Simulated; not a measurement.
# AlP (F-43m): reference runs

How does AlP come out in PBE? The cell is run as given and disturbed.

All numbers are computed with an electronic-structure code; they aren't measurements. Logs are shortened: lines on timing, memory, paths and dates and some standing lists are left out, and cuts for length are marked.

**The experiment to reproduce.**

From a printed reference work, data compilation, for a bulk crystal of AlP at 4.2 K: band gap 2.505 eV (indirect).

The runs below are set against these values where they give the same quantity.

### 1 The structure

It takes space group F-43m (No. 216, cubic). Conventional cell: a = 5.451 Å, b = 5.451 Å, c = 5.451 Å, α = 90.00°, β = 90.00°, γ = 90.00°. Around P (site symmetry -43m) lie 4 Al at 2.36 Å. Al (site symmetry -43m) is surrounded by 4 P at 2.36 Å.

### 2 Single point, PBE

Contents of input.yaml:

```yaml
crystal:
  lattice:
    - [0.0, 2.7255, 2.7255]
    - [2.7255, 0.0, 2.7255]
    - [2.7255, 2.7255, 0.0]
  atoms:
    - { symbol: P, position: [0.75, 0.75, 0.75] }
    - { symbol: Al, position: [0.0, 0.0, 0.0] }
kpoints:
  mp_grid: { grid: [8, 8, 8] }
scf:
  occupations: { method: fermi_dirac, width: 0.05 }
hamiltonian:
  xc: pbe
  pseudopotentials: { kind: all_electron, lapw: { basis_error: 0.001 } }
output:
  forces: true
  stress: true
  eigenvalues: true
  populations: true
```

Potentials or basis: all-electron LAPW, scalar-relativistic.

The run is started by

```sh
dft run input.yaml --threads 1 --pin off --max-ram 3072MiB --backend cpu --events-out ev --progress --plain --runs-dir out
```

Log:

```text
Warning: RAYON_NUM_THREADS=1 ignored (pool sized by the plan → 1); use --threads N
P: projections on atomic orbitals take those of the free atom 1s2 2s2 2p6 3s2 3p3, of charge +0.00 (hamiltonian.pseudopotentials.projection_atoms)
Al: projections on atomic orbitals take those of the free atom 1s2 2s2 2p6 3s2 3p1, of charge +0.00 (hamiltonian.pseudopotentials.projection_atoms)
LAPW: plane waves up to 7.562 Å⁻¹, error target 1.0e-3 eV per atom; small_component_spin mean_spin; Al in spheres of 1.211 Å, 11 of its electrons in bands, Dirac shells []; P in spheres of 1.149 Å, 13 of its electrons in bands, Dirac shells [] (how accurate: hamiltonian.pseudopotentials.lapw.basis_error, Limitations)
Engine: dft, aarch64-unknown-linux-gnu
Pseudopotentials: kind: all_electron
Pseudopotential: P, LAPW, valence charge 13, lapw/all_electron/scalar/gaussian/P, Koelling and Harmon's equation, gaussian nucleus
Pseudopotential: Al, LAPW, valence charge 11, lapw/all_electron/scalar/gaussian/Al, Koelling and Harmon's equation, gaussian nucleus
Functional definition: PBE
  parameter kappa = 0.804
  parameter beta = 0.06672455060314922
  exchange = pbe_x(kappa = kappa, mu = beta*pi^2/3)
  correlation = pbe_c(beta = beta)
Crystal: 2 atoms, lattice volume = 40.492 Å³
Basis set: ecut = 217.86200487353182 eV, 307 PW (Γ), exchange–correlation at level 2
Bands: 16, of which v1, the nominal top of the filled ones, is band 12 counted from 1 (11 counted from 0)
Symmetry: 24 space group operations
Space group: F-43m (ITA 216), of the structure as read, at distance tolerance 3.4e-5 Å
k-points: 29 of 512 (time reversal used)
Non-local potential: P, projectors of the file, none
Non-local potential: Al, projectors of the file, none
Initial density: superposition of atomic densities (chi_scale 0.1, normalization cell, long waves kept (reshape's long-wave potential 0.00 eV rms))
Initial wavefunctions: plane waves of lowest kinetic energy (no species holds an atomic orbital)
Functional: x = pbe(κ = 0.804, μ = 0.2195149727645171), c = pbe(β = 0.06672455060314922)
iter 1 solved again at ethr=5.11e-3 eV; its pass at ethr=1.00e-1 eV (dr2=1.23e0 eV) is discarded
SCF iter   1: F=—  HF=-15918.093357 eV  |F-HF|=—  |Δ(HF+E_count)|=         —  Δρ=4.52e-2  dr2=1.23e0  ethr=5.11e-3  ⟨swp⟩=2.0  Hψ=3372  notcnv=0
preconditioner: auto → none  [insulator: Δε(μ)=2.226 eV  Ē_g=10.289 eV  σ=0.050 eV  W_gap=1.00  n_scr=14 (ndim 8)  ℏωp=16.5 eV  f_vac=0.000  D(μ)=0.00/eV (n_scr^D=0)  ε∞_Penn≈3.6]
iter 2 solved again at ethr=3.21e-4 eV; its pass at ethr=5.11e-3 eV (dr2=7.71e-2 eV) is discarded
SCF iter   2: F=—  HF=-15917.761181 eV  |F-HF|=—  |Δ(HF+E_count)|=   3.32e-1  Δρ=1.56e-2  dr2=7.68e-2  ethr=3.21e-4  ⟨swp⟩=2.0  Hψ=2357  notcnv=0
SCF iter   3: F=—  HF=-15917.753030 eV  |F-HF|=—  |Δ(HF+E_count)|=         —  Δρ=6.18e-3  dr2=1.31e-2  ethr=3.20e-4  ⟨swp⟩=2.0  Hψ=1305  notcnv=0
the basis was enlarged: its passes take 350.6 KiB over the memory plan, 1 of 1 planned eigensolver slots
SCF iter   4: F=—  HF=-15917.753417 eV  |F-HF|=—  |Δ(HF+E_count)|=   3.87e-4  Δρ=4.58e-4  dr2=5.16e-5  ethr=5.46e-5  ⟨swp⟩=2.0  Hψ=1224  notcnv=0
SCF iter   5: F=—  HF=-15917.753477 eV  |F-HF|=—  |Δ(HF+E_count)|=   6.05e-5  Δρ=8.51e-5  dr2=1.65e-6  ethr=2.15e-7  ⟨swp⟩=3.0  Hψ=1302  notcnv=0
SCF iter   6: F=-15917.753480 eV  HF=-15917.753480 eV  |F-HF|=1.28e-7  |Δ(HF+E_count)|=   2.46e-6  Δρ=1.61e-5  dr2=7.35e-8  ethr=6.89e-9  ⟨swp⟩=3.0  Hψ=1295  notcnv=0
SCF 1 converged in 6 iterations: F = -15917.753480 eV  dr2 = 7.35e-8
SCF converged after 6 iterations
Free energy (F): -15917.753480 eV
Harris-Foulkes:  -15917.753480 eV  (|F-HF|=1.28e-7)
Internal energy: -15917.753480 eV  (E = F + TS)
E sigma→0 (E₀):  -15917.753480 eV
Fermi energy:    7.135607 eV
--- Per-component energies (eV) ---
  E_band       = -1508.726369
  E_kinetic    = 15966.375731
  E_xc         = -1139.332589
  E_electrostatic = -30744.796621  (all electrons and nuclei)
  E_smearing   = -0.000000  (= −TS)
  E_closure    = 0.000000  (closes the sum)
  E_atoms      = -15907.407187  (free atoms, spherical and without spin; not in F)
  Σ components = -15917.753480   (vs F -15917.753480, Δ=0.00e0)
  Basis errors (estimates in eV, not in F): energy 5.0e-4 per atom: plane waves 4.4e-4 (2.7e-4 summed), levels above the bands 6.1e-59, relativity 6.2e-9, radial functions 5.2e-5, core shells 1.1e-13; eigenvalues (radial functions only) 1.3e-6; not estimated: angular momenta, meshes, grids; target (lapw.basis_error) 1.0e-3; muffin-tin radii Al 1.211 Å, P 1.149 Å
--- Forces (eV/Å), atoms counted from 1 ---
  atom   1  P      0.00000000    -0.00000000    -0.00000000
  atom   2  Al    -0.00000000     0.00000000     0.00000000
  max |Σ_I F_I| component: 1.04e-17 eV/Å
--- Stress (GPa, compression-positive) ---
        2.691285      -0.000000       0.000000
       -0.000000       2.691285       0.000000
        0.000000       0.000000       2.691285
  P = ⅓ Tr σ = 2.6913 GPa (26.913 kbar)
--- Band table (eV; the first three rows and the last of 29) ---
  k-point 0: bands = ["-160.4514", "-110.9189", "-110.9189", "-110.9189", "-96.0772", "-57.5396", "-57.5396", "-57.5396", "-5.1938", "6.3401", "6.3401", "6.3401", "9.6839", "10.9070", "10.9070", "10.9070"]
  k-point 1: bands = ["-160.4514", "-110.9189", "-110.9189", "-110.9189", "-96.0772", "-57.5397", "-57.5396", "-57.5396", "-5.0204", "5.1158", "6.1913", "6.1913", "10.0809", "11.1913", "11.1913", "11.4517"]
  k-point 2: bands = ["-160.4514", "-110.9189", "-110.9189", "-110.9189", "-96.0772", "-57.5398", "-57.5396", "-57.5396", "-4.5321", "3.1586", "5.8959", "5.8959", "9.6879", "11.4954", "11.4954", "13.3052"]
  k-point 28: bands = ["-160.4514", "-110.9189", "-110.9189", "-110.9189", "-96.0771", "-57.5399", "-57.5398", "-57.5397", "-2.7840", "1.4100", "3.1522", "3.5128", "10.6648", "12.3032", "12.4846", "12.7364"]
--- Löwdin populations: 2 sites ---
  site symbol       q [e]
     0      P     15.3116
     1     Al     12.6284
  spilling = 0.002143 (of n_electrons = 28.000000)
```

It took 5 s on 1 thread of Arm Neoverse V2, shared host; peak memory 0.22 GiB.

What came out:

```
Free energy            : -15917.7535 eV
Pressure               : 2.7 GPa
Band gap on the k mesh : 1.57 eV, indirect (least direct gap 3.34 eV)
Loewdin charges        : P -0.31; Al +0.37 e
```

### 3 Single point, PBE (atoms moved at random, drawn with an rms of 0.05 Å)

Changes to input.yaml since step 2:

```diff
@@ -6,4 +6,4 @@
   atoms:
-    - { symbol: P, position: [0.75, 0.75, 0.75] }
-    - { symbol: Al, position: [0.0, 0.0, 0.0] }
+    - { symbol: P, position: [0.76755, 0.748622, 0.730921] }
+    - { symbol: Al, position: [0.003879, -0.008762, -0.00151] }
 kpoints:
```

Potentials or basis: all-electron LAPW, scalar-relativistic.

The run is started by

```sh
dft run input.yaml --threads 1 --pin off --max-ram 3072MiB --backend cpu --events-out ev --progress --plain --runs-dir out
```

Log:

```text
Warning: RAYON_NUM_THREADS=1 ignored (pool sized by the plan → 1); use --threads N
P: projections on atomic orbitals take those of the free atom 1s2 2s2 2p6 3s2 3p3, of charge +0.00 (hamiltonian.pseudopotentials.projection_atoms)
Al: projections on atomic orbitals take those of the free atom 1s2 2s2 2p6 3s2 3p1, of charge +0.00 (hamiltonian.pseudopotentials.projection_atoms)
LAPW: plane waves up to 7.821 Å⁻¹, error target 1.0e-3 eV per atom; small_component_spin mean_spin; Al in spheres of 1.182 Å, 11 of its electrons in bands, Dirac shells []; P in spheres of 1.123 Å, 13 of its electrons in bands, Dirac shells [] (how accurate: hamiltonian.pseudopotentials.lapw.basis_error, Limitations)
Engine: dft, aarch64-unknown-linux-gnu
Pseudopotentials: kind: all_electron
Pseudopotential: P, LAPW, valence charge 13, lapw/all_electron/scalar/gaussian/P, Koelling and Harmon's equation, gaussian nucleus
Pseudopotential: Al, LAPW, valence charge 11, lapw/all_electron/scalar/gaussian/Al, Koelling and Harmon's equation, gaussian nucleus
[... 44 lines left out ...]
--- Forces (eV/Å), atoms counted from 1 ---
  atom   1  P      0.30940420     0.16211522    -0.60479951
  atom   2  Al    -0.30941486    -0.16212371     0.60482035
  max |Σ_I F_I| component: 2.08e-5 eV/Å
--- Stress (GPa, compression-positive) ---
        2.878596       2.051955      -0.513264
        2.051955       2.916281      -1.035496
       -0.513264      -1.035496       2.735827
  P = ⅓ Tr σ = 2.8436 GPa (28.436 kbar)
--- Band table (eV; the first three rows and the last of 260) ---
  k-point 0: bands = ["-160.4499", "-110.9182", "-110.9172", "-110.9164", "-96.0830", "-57.5515", "-57.5464", "-57.5385", "-5.1967", "6.1452", "6.3656", "6.5016", "9.6791", "10.8518", "10.8898", "10.9855"]
  k-point 1: bands = ["-160.4499", "-110.9182", "-110.9172", "-110.9164", "-96.0830", "-57.5515", "-57.5464", "-57.5385", "-5.0211", "4.9714", "6.1992", "6.3404", "10.1069", "11.1548", "11.2173", "11.4530"]
  k-point 2: bands = ["-160.4499", "-110.9182", "-110.9171", "-110.9164", "-96.0830", "-57.5515", "-57.5464", "-57.5387", "-4.5253", "3.0355", "5.8887", "6.0289", "9.7308", "11.4886", "11.6305", "13.2495"]
  k-point 259: bands = ["-160.4499", "-110.9182", "-110.9172", "-110.9164", "-96.0830", "-57.5515", "-57.5467", "-57.5386", "-3.4987", "0.7639", "5.4484", "5.7232", "9.1739", "11.0060", "11.3407", "14.6263"]
--- Löwdin populations: 2 sites ---
  site symbol       q [e]
     0      P     15.3129
     1     Al     12.6269
  spilling = 0.002152 (of n_electrons = 28.000000)
```

It took 39 s on 1 thread of Arm Neoverse V2, shared host; peak memory 0.47 GiB.

Results:

- Free energy: -15917.7313 eV
- Pressure: 2.8 GPa
- Largest force: 0.698 eV/Å
- Band gap on the k mesh: 1.39 eV, indirect (least direct gap 3.18 eV)
- Loewdin charges: P -0.31; Al +0.37 e

Forces in eV/Å, atoms in the order of the input:
```
P    0.309  0.162 -0.605
Al  -0.309 -0.162  0.605
```

Stress tensor (GPa, compression positive):
```
 2.88  2.05 -0.51
 2.05  2.92 -1.04
-0.51 -1.04  2.74
```

Levels at points of the mesh, in eV from the valence-band top:
```
              k point  band 9  band 10  band 11  band 12  band 13  band 14  band 15  band 16
   (0.00, 0.00, 0.00)  -11.70    -0.36    -0.14     0.00     3.18     4.35     4.39     4.48
  (0.00, 0.00, -0.50)   -9.97    -5.85    -0.95    -0.81     2.71     4.64     4.81     8.15
  (0.00, -0.50, 0.00)  -10.03    -5.65    -1.08    -0.81     2.65     4.47     4.78     8.11
 (0.00, -0.50, -0.50)   -9.34    -5.49    -2.31    -2.23     1.40     2.31    10.94    10.97
  (-0.50, 0.00, 0.00)  -10.04    -5.60    -1.08    -0.86     2.64     4.48     4.73     8.10
 (-0.50, 0.00, -0.50)   -9.34    -5.49    -2.28    -2.26     1.40     2.30    10.95    10.97
 (-0.50, -0.50, 0.00)   -9.34    -5.48    -2.36    -2.19     1.39     2.32    10.92    10.97
(-0.50, -0.50, -0.50)  -10.00    -5.74    -1.05    -0.78     2.67     4.50     4.84     8.12
```

A k mesh can miss the band edges.

### 4 Comparison with measurements

Step 2. Measured gap of AlP: 2.505 eV (indirect; 4.2 K; a printed reference work, data compilation). This calculation gives 1.57 eV (-0.93 eV). The value is that of PBE on a finite k mesh, which can miss the band edges, without temperature or zero-point motion. Semilocal functionals fall short of measured gaps as a rule.
